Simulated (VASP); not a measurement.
## MnPt: relaxation of cell and atoms with RPBE+D3

Crystal: MnPt.

```xyz
2
Lattice="2.8300 0.0000 0.0000 0.0000 2.8300 0.0000 0.0000 0.0000 3.6600" Properties=species:S:1:pos:R:3 pbc="T T T"
Pt    1.4150    1.4150    1.8300
Mn    0.0000    0.0000    0.0000
```

```json
{
 "Program": "VASP 6.6.1",
 "Task": "relaxation of cell and atoms",
 "Functional": "RPBE",
 "Dispersion": "D3",
 "Potentials or basis": "VASP PAW PBE potentials, release 64 (Pt, Mn_pv)",
 "Cutoff": "600 eV",
 "k mesh": "9 × 9 × 7",
 "Occupations": "fermi-dirac, width 0.05 eV",
 "Spin": "collinear spin, ferromagnetic start",
 "Starting moments": "[0.0, 4.0] μB",
 "Further INCAR settings": "ALGO = Normal; EDIFF = 1e-06; IBRION = 2; EDIFFG = -0.01; NSW = 60; ISIF = 3"
}
```

```
Relaxed volume                                        : 15.18 Å³/atom
Relaxed cell                                          : a = 2.954 Å, b = 2.954 Å, c = 3.479 Å, α = 90.00°, β = 90.00°, γ = 90.00°
Space group after relaxing (to 0.05 Å)                : P4/mmm (No. 123)
Energy gained by relaxing                             : 23.6 meV/atom
Ionic steps                                           : 12
Pressure after relaxing                               : -0.1 GPa
Band gap on the k mesh                                : none (metal or under the smearing width)
Net moment                                            : 4.45 μB per cell
Site moments                                          : Pt +0.38; Mn +3.91 μB
Valence electrons inside the program's atomic spheres : Pt 9.32; Mn 11.46
Dispersion energy per atom                            : -0.720 eV
```

Step by step:
```tsv
step	energy change (eV)	largest force (eV/Å)	pressure (GPa)	volume (Å³)
1	0.0000	0.0000	3.95	29.31
2	-0.0162	0.0000	-3.02	30.87
3	-0.0184	0.0000	-1.36	30.47
4	-0.0344	0.0000	-1.32	30.55
5	-0.0458	0.0000	-1.45	30.64
6	-0.0441	0.0000	2.31	29.90
7	-0.0472	0.0000	0.00	30.34
8	-0.0472	0.0000	0.10	30.33
9	-0.0472	0.0000	-0.16	30.37
10	-0.0472	0.0000	-0.21	30.38
11	-0.0473	0.0000	-0.18	30.37
12	-0.0473	0.0000	-0.06	30.36
```

Final structure:
```cif
data_structure
_symmetry_space_group_name_H-M 'P 1'
_symmetry_Int_Tables_number 1
_cell_length_a 2.9540
_cell_length_b 2.9540
_cell_length_c 3.4795
_cell_angle_alpha 90.000
_cell_angle_beta 90.000
_cell_angle_gamma 90.000
_cell_volume 30.36
loop_
_atom_site_label
_atom_site_type_symbol
_atom_site_fract_x
_atom_site_fract_y
_atom_site_fract_z
_atom_site_occupancy
Pt1 Pt 0.50000 0.50000 0.50000 1
Mn1 Mn 0.00000 0.00000 0.00000 1
```

Levels at points of the mesh, in eV from the Fermi level:
Spin up:
```csv
k point,band 12,band 13,band 14,band 15,band 16,band 17
"(0.00, 0.00, 0.00)",-0.61,-0.36,-0.36,4.23,9.09,9.09
```
Spin down:
```
           k point  band 6  band 7  band 8  band 9  band 10  band 11  band 12  band 13
(0.00, 0.00, 0.00)   -4.99   -2.32   -2.32   -1.49     0.99     1.85     2.49     2.61
```

Run time: 3.5 min on 1 thread of Intel(R) Xeon(R) 6975P-C (Granite Rapids), with other jobs on the host, peak memory 0.21 GiB.

Caveat: the PAW data sets were made with another functional, which shifts forces and pressure a little; pairwise dispersion overbinds metals, which lowers pressure and volume. Zero-point motion and thermal expansion aren't in these numbers.
